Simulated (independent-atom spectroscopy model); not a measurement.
Simulated ion backscattering from a thin film (Rutherford cross sections with L'Ecuyer screening, mean atomic weights, no energy loss or resonances); ideal resolution, and atoms about as light as the ion give no peak. Conditions: 3 MeV ⁷Li ions, scattering angle 150°.

Task: Every element of the compound shows at least one peak. Which elements are present, and in what ratio?

```
energy (keV)  relative intensity
        1110                 2.2
        1307                27.0
        2282               100.0
```

In this model the signal per atom, relative to the largest, is 0.0861 for the peak at 1110, 0.135 for the peak at 1307, 1.00 for the peak at 2282.

Result: AlMo₄S₈. Assignments: 1110 Al, 1307 S, 2282 Mo. Intensity over signal per atom gives Al 2.2/0.0861 ≈ 25, S 27.0/0.135 ≈ 200, Mo 100.0/1.00 ≈ 100, in the ratio 1 : 8 : 4.
